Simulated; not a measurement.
**La₃InN, one cell by several methods**

```xyz
5
Lattice="5.1275 0.0000 0.0000 0.0000 5.1275 0.0000 0.0000 0.0000 5.1275" Properties=species:S:1:pos:R:3 pbc="T T T"
La    2.5638    2.5638    0.0000
La    0.0000    2.5638    2.5638
La    2.5638    0.0000    2.5638
In    0.0000    0.0000    0.0000
N     2.5638    2.5638    2.5638
```

Atom numbers follow the list: La1, La2, La3, In4, N5.

The cell is COD entry 1533889, as deposited and not checked against the literature; nothing was relaxed.

No spin–orbit coupling, which matters for the heavy atoms here.

All numbers are computed: DFT, PBE, PAW with the program's default frozen-core files, scalar-relativistic; DFT, PBE, all-electron LAPW, scalar-relativistic.

For PAW: a Γ-centred 5×5×5 k mesh, Fermi–Dirac smearing of 0.02 eV, cutoff 420 eV, no spin polarisation. LAPW targets a basis error of 0.5 meV/atom. The runs share mesh, smearing and spin set-up. Plane-wave (PAW) pressures include the program's estimate of the Pulay term.

Stress and pressure are positive in compression.

Levels count from the Fermi level.

PAW results:

```csv
quantity,PAW
pressure (GPa),0.69
highest filled level at Γ (eV),-0.715
lowest empty level at Γ (eV),0.909
highest filled level at M (eV),-1.180
lowest empty level at M (eV),1.147
highest filled level at X (eV),-0.415
lowest empty level at X (eV),0.671
```

What does full-potential LAPW give for the same quantities?


```
                      quantity    LAPW
                pressure (GPa)    0.72
highest filled level at Γ (eV)  -0.716
  lowest empty level at Γ (eV)   0.915
highest filled level at M (eV)  -1.181
  lowest empty level at M (eV)   1.151
highest filled level at X (eV)  -0.416
  lowest empty level at X (eV)   0.672
```

Timing: of two timed runs behind this (inputs of 5 atoms), the shorter needed 16 s of wall time and the longer 64 s, on 2 threads (processor not recorded). The program was a development build.
